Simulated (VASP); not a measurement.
# NaCoO2 (R-3m) in VASP: further runs

Runs on NaCoO2. Level: PBE. Tasks: single point, relaxation of cell and atoms.

All numbers are computed with VASP 6.6.1; they aren't measurements. Logs are shortened: lines on timing, memory, paths and dates and some standing lists are left out, and cuts for length are marked.

### 1 Starting point

The structure is trigonal, space group R-3m (No. 166). Conventional cell: a = 2.881 Å, b = 2.881 Å, c = 15.440 Å, α = 90.00°, β = 90.00°, γ = 120.00°. Around Co (site symmetry -3m) lie 6 O at 1.93 Å. Na (site symmetry -3m) has 6 O at 2.30 Å as nearest neighbours. O (site symmetry 3m) is surrounded by 3 Co at 1.93 Å.

The cell is a database's computed one.

### 2 Single point, PBE, collinear spin, ferromagnetic start

Input file INCAR:

```
SYSTEM = NaCoO2
ALGO = Normal ; EDIFF = 1E-6
ENCUT = 520 ; GGA = PE
ISIF = 2 ; ISMEAR = 0
ISPIN = 2 ; LASPH = .TRUE.
LCHARG = .TRUE. ; LELF = .TRUE.
LMAXMIX = 4 ; LORBIT = 11
LREAL = .FALSE. ; LVHAR = .TRUE.
LWAVE = .FALSE. ; MAGMOM = 2 0 0 0
NELM = 120 ; PREC = Accurate
SIGMA = 0.024
```

Input file KPOINTS:

```
k-points
0
G
  11 11 11
  0 0 0
```

Input file POSCAR:

```
NaCoO2
1.0
    1.4406845822      0.8317796313      5.1466551420
   -1.4406845822      0.8317796313      5.1466551420
    0.0000000000     -1.6635592627      5.1466551420
Co Na O
1 1 2
Direct
    0.5000000000      0.5000000000      0.5000000000
    0.0000000000      0.0000000000      0.0000000000
    0.7694070600      0.7694070600      0.7694070600
    0.2305929400      0.2305929400      0.2305929400
```

Potentials or basis: VASP PAW PBE potentials, release 64 (Co, Na_pv, O).

Launch:

```sh
> cat potpaw_PBE.64/Co/POTCAR potpaw_PBE.64/Na_pv/POTCAR potpaw_PBE.64/O/POTCAR > POTCAR
> mpirun -np 1 vasp_std > vasp.out
```

OUTCAR:

```text
SYSTEM = NaCoO2
   EDIFF = 1E-6
   ENCUT = 520
   GGA = PE
   ISIF = 2
   ISMEAR = 0
   ISPIN = 2
   LASPH = .TRUE.
   LORBIT = 11
   LREAL = .FALSE.
   NELM = 120
   PREC = Accurate

 ion  position               nearest neighbor table
   1  0.500  0.500  0.500-   4 1.93   3 1.93   4 1.93   4 1.93   3 1.93   3 1.93
   2  0.000  0.000  0.000-   3 2.30   4 2.30   3 2.30   3 2.30   4 2.30   4 2.30
   3  0.769  0.769  0.769-   1 1.93   1 1.93   1 1.93   2 2.30   2 2.30   2 2.30
   4  0.231  0.231  0.231-   1 1.93   1 1.93   1 1.93   2 2.30   2 2.30   2 2.30

  LATTYP: Found a trigonal (rhomboedric) cell.
 ALAT       =     5.4088343080
 COS(alpha) =     0.8581071678

  Lattice vectors:

 A1 = (   1.4406845822,   0.8317796313,   5.1466551420)
 A2 = (  -1.4406845822,   0.8317796313,   5.1466551420)
 A3 = (   0.0000000000,  -1.6635592627,   5.1466551420)

Analysis of symmetry for initial positions (statically):
=====================================================================
 Subroutine PRICEL returns:
 Original cell was already a primitive cell.

 Routine SETGRP: Setting up the symmetry group for a
 trigonal (rhombohedral) supercell.

 Subroutine GETGRP returns: Found 12 space group operations
 (whereof 12 operations were pure point group operations)
 out of a pool of 12 trial point group operations.

The static configuration has the point symmetry D_3d.

Analysis of symmetry for dynamics (positions and initial velocities):
=====================================================================
 Subroutine PRICEL returns:
 Original cell was already a primitive cell.

 Routine SETGRP: Setting up the symmetry group for a
 trigonal (rhombohedral) supercell.

 Subroutine GETGRP returns: Found 12 space group operations
 (whereof 12 operations were pure point group operations)
 out of a pool of 12 trial point group operations.

The dynamic configuration has the point symmetry D_3d.

Analysis of structural, dynamic, and magnetic symmetry:
=====================================================================
 Subroutine PRICEL returns:
 Original cell was already a primitive cell.

 Routine SETGRP: Setting up the symmetry group for a
 trigonal (rhombohedral) supercell.

 Subroutine GETGRP returns: Found 12 space group operations
 (whereof 12 operations were pure point group operations)
 out of a pool of 12 trial point group operations.

The overall configuration has the point symmetry D_3d.

 Subroutine INISYM returns: Found 12 space group operations
 (whereof 12 operations are pure point group operations),
 and found     1 'primitive' translations

----------------------------------------------------------------------------------------

                                     Primitive cell

  volume of cell :      37.0044

  direct lattice vectors                    reciprocal lattice vectors
     1.440684582  0.831779631  5.146655142     0.347057230  0.200373585  0.064766984
    -1.440684582  0.831779631  5.146655142    -0.347057230  0.200373585  0.064766984
     0.000000000 -1.663559263  5.146655142     0.000000000 -0.400747170  0.064766984

  length of vectors
     5.408834308  5.408834308  5.408834308     0.405947111  0.405947111  0.405947111

  position of ions in fractional coordinates (direct lattice)
     0.500000000  0.500000000  0.500000000
     0.000000000  0.000000000  0.000000000
     0.769407060  0.769407060  0.769407060
     0.230592940  0.230592940  0.230592940

  ion indices of the primitive-cell ions
   primitive index   ion index
                 1           1
                 2           2
                 3           3
                 4           4

----------------------------------------------------------------------------------------

 KPOINTS: k-points

Automatic generation of k-mesh.
 Grid dimensions read from file:
 generate k-points for:   11   11   11

 Generating k-lattice:

  Cartesian coordinates                     Fractional coordinates (reciprocal lattice)
     0.031550657  0.018215780  0.005887908     0.090909091  0.000000000 -0.000000000
    -0.031550657  0.018215780  0.005887908     0.000000000  0.090909091 -0.000000000
     0.000000000 -0.036431561  0.005887908     0.000000000  0.000000000  0.090909091

  Length of vectors
     0.036904283  0.036904283  0.036904283

  Shift w.r.t. Gamma in fractional coordinates (k-lattice)
     0.000000000  0.000000000  0.000000000

 Subroutine IBZKPT returns following result:
 ===========================================

 Found    146 irreducible k-points:

 Following reciprocal coordinates:
            Coordinates               Weight
  0.000000  0.000000  0.000000      1.000000
  0.090909  0.000000 -0.000000      6.000000
  0.181818  0.000000 -0.000000      6.000000
  0.272727  0.000000  0.000000      6.000000
  0.363636  0.000000  0.000000      6.000000
  0.454545 -0.000000 -0.000000      6.000000
[... 16 lines left out ...]
 -0.272727  0.181818 -0.000000     12.000000
 -0.181818  0.181818  0.000000      6.000000
 [... further k-points ...]
   k-points           NKPTS =    146   k-points in BZ     NKDIM =    146   number of bands    NBANDS=     19
   number of dos      NEDOS =    301   number of ions     NIONS =      4
   total plane-waves  NPLWV =  64000
   dimension x,y,z NGX =    40 NGY =   40 NGZ =   40
   dimension x,y,z NGXF=    80 NGYF=   80 NGZF=   80
   ions per type =               1   1   2
   NGX,Y,Z   is equivalent  to a cutoff of  12.29, 12.29, 12.29 a.u.
   NGXF,Y,Z  is equivalent  to a cutoff of  24.59, 24.59, 24.59 a.u.
 SYSTEM =  NaCoO2
   PREC   = accura    normal or accurate (medium, high low for compatibility)
   ISTART =      0    job   : 0-new  1-cont  2-samecut
   ICHARG =      2    charge: 1-file 2-atom 10-const
   ISPIN  =      2    spin polarized calculation?
   LNONCOLLINEAR =      F non collinear calculations
   LSORBIT =      F    spin-orbit coupling
   LASPH  =      T    aspherical Exc in radial PAW
   ENCUT  =  520.0 eV  38.22 Ry    6.18 a.u.  10.06 10.06 10.06*2*pi/ulx,y,z
   NELM   =    120;   NELMIN=  2; NELMDL= -5     # of ELM steps
   EDIFF  = 0.1E-05   stopping-criterion for ELM
   LREAL  =      F    real-space projection
   EDIFFG = 0.1E-04   stopping-criterion for IOM
   NSW    =      0    number of steps for IOM
   IBRION =     -1    ionic relax: 0-MD 1-quasi-New 2-CG
   NFREE  =      0    steps in history (QN), initial steepest desc. (CG)
   ISIF   =      2    stress and relaxation
   ISYM   =      2    0-nonsym 1-usesym 2-fastsym
   POTIM  = 0.5000    time-step for ionic-motion
   TEBEG  =    0.0;   TEEND  =   0.0 temperature during run
   PSTRESS=    0.0 pullay stress
   NELECT =      28.0000    total number of electrons
   NUPDOWN=      -1.0000    fix difference up-down
   EMIN   =  10.00;   EMAX   =-10.00  energy-range for DOS
   EFERMI =   0.00;   METHOD = LEGACY
   ISMEAR =     0;   SIGMA  =   0.02  broadening in eV -4-tet -1-fermi 0-gaus
   EFERMI_NEDOS =   21; number of points for ismear=-14 and -15
   IALGO  =     38    algorithm
   IMIX   =      4    mixing-type and parameters
     AMIX     =   0.40;   BMIX     =  1.00
     AMIX_MAG =   1.60;   BMIX_MAG =  1.00
  volume/ion in A,a.u.               =       9.25        62.43
  Fermi-wavevector in a.u.,A,eV,Ry     =   1.491797  2.819087 30.279190  2.225458
  Thomas-Fermi vector in A             =   2.604406
   LORBIT       =     11    0 simple, 1 ext, 2 COOP (PROOUT), +10 PAW based schemes
   GGA     = PE    functional components
   LHFCALC =     F    Hartree Fock is set to
   AEXX    =    0.0000 exact exchange contribution
   IVDW    =     0    specifies the selected vdW correction
   LEPSILON=     F    determine dielectric tensor
   LRPA    =     F    only Hartree local field effects (RPA)
 spin polarized calculation
 Gauss-broadening in eV      SIGMA  =   0.02
  energy-cutoff  :      520.00
  volume of cell :       37.00
 maximum number of plane-waves:      1021
   NGX = 21   NGY = 21   NGZ = 21

 number of electron      28.0000008 magnetization      -0.0001111

 number of electron      28.0000008 magnetization       0.0001769

 Free energy of the ion-electron system (eV)
  ---------------------------------------------------
  ext. energy  EPLUGINS =         0.00000000
  ---------------------------------------------------
  free energy    TOTEN  =       -23.51803646 eV

  energy without entropy =      -23.51803646  energy(sigma->0) =      -23.51803646

 E-fermi :   6.0990     XC(G=0): -11.6554

 val. band max:        5.9394685235   @ k =  -0.4545   0.3636   0.3636
 cond. band min:       6.9126326365   @ k =  -0.4545   0.2727   0.2727
 fundamental gap:      0.9731641130
 Fermi energy:         6.0989633342

 spin component 1

 k-point     1 :       0.0000    0.0000    0.0000
  band No.  band energies     occupation
      1     -17.2673      1.00000
      2     -17.0562      1.00000
      3     -17.0562      1.00000
      4     -14.0056      1.00000
      5     -12.0861      1.00000
      6      -0.7711      1.00000
[... 505 lines left out ...]
      6       0.0966      1.00000
[... 11 lines left out ...]
     18      16.0925      0.00000
     19      17.7395      0.00000

 [... further k-points ...]

 spin component 2

 k-point     1 :       0.0000    0.0000    0.0000
  band No.  band energies     occupation
      1     -17.2673      1.00000
      2     -17.0562      1.00000
      3     -17.0562      1.00000
      4     -14.0057      1.00000
      5     -12.0862      1.00000
      6      -0.7711      1.00000
[... 505 lines left out ...]
      6       0.0967      1.00000
[... 11 lines left out ...]
     18      16.0926      0.00000
     19      17.7396      0.00000

 [... further k-points ...]

------------------------ aborting loop because EDIFF is reached ----------------------------------------

  FORCE on cell =-STRESS in cart. coord.  units (eV):
  Direction    XX          YY          ZZ          XY          YZ          ZX
  --------------------------------------------------------------------------------------
  -------------------------------------------------------------------------------------
  Total        1.7174386      1.7174386      1.1011292      0.0000000     -0.0000000      0.0000000
  in kB       74.3598151     74.3598151     47.6755110      0.0000000     -0.0000000      0.0000000
  external PRESSURE =      65.4650470 kB  Pullay stress =       0.0000000 kB

 VOLUME and BASIS-vectors are now :
 -----------------------------------------------------------------------------
  energy-cutoff  :      520.00
  volume of cell :       37.00
      direct lattice vectors                 reciprocal lattice vectors
     1.440684582  0.831779631  5.146655142     0.347057230  0.200373585  0.064766984
    -1.440684582  0.831779631  5.146655142    -0.347057230  0.200373585  0.064766984
     0.000000000 -1.663559263  5.146655142     0.000000000 -0.400747170  0.064766984

 POSITION                                       TOTAL-FORCE (eV/Angst)
 -----------------------------------------------------------------------------------
      0.00000     -0.00000      7.71998        -0.000000      0.000000     -0.000000
      0.00000      0.00000      0.00000         0.000000      0.000000     -0.000000
      0.00000     -0.00000     11.87962         0.000000     -0.000000      0.043229
      0.00000     -0.00000      3.56035         0.000000      0.000000     -0.043229
 -----------------------------------------------------------------------------------
    total drift:                               -0.000000     -0.000000      0.000000

  FREE ENERGIE OF THE ION-ELECTRON SYSTEM (eV)
  ---------------------------------------------------
  free  energy   TOTEN  =       -23.5180364568 eV

  energy  without entropy=      -23.5180364568  energy(sigma->0) =      -23.51803646

 total charge

# of ion       s       p       d       tot
------------------------------------------
    1        0.416   0.629   7.297   8.342
    2        0.073   6.015   0.000   6.088
    3        1.557   3.455   0.000   5.013
    4        1.557   3.455   0.000   5.013
--------------------------------------------------
tot          3.604  13.555   7.297  24.457

 magnetization (x)

# of ion       s       p       d       tot
------------------------------------------
    1        0.000   0.000   0.000   0.000
    2        0.000  -0.000   0.000   0.000
    3       -0.000  -0.000   0.000  -0.000
    4       -0.000  -0.000   0.000  -0.000
--------------------------------------------------
tot          0.000  -0.000   0.000   0.000
```

It took 9.7 min on 1 thread of Intel Xeon Platinum 8488C (Sapphire Rapids), shared host; peak memory 0.41 GiB.

What came out:

```yaml
Free_energy: -23.5180 eV
Pressure: 6.5 GPa
Largest_force: 0.043 eV/Å
Band_gap_on_the_k_mesh: 0.97 eV, indirect (least direct gap 1.06 eV)
Net_moment: 0.00 μB per cell
Valence_electrons_inside_the_program's_atomic_spheres: Co 8.34; Na 6.09; O 5.01
```

Forces in eV/Å, atoms in the order of the input:
```
Co   0.000  0.000  0.000
Na   0.000  0.000  0.000
O    0.000  0.000  0.043
O    0.000  0.000 -0.043
```

Caveat: the starting moments collapsed, and a magnetic state may lie lower; an odd mesh through Γ misses points on the zone boundary, where band edges often lie. As with any semilocal functional, this PBE gap is likely too small.

(Continued in part 2 of 3.)
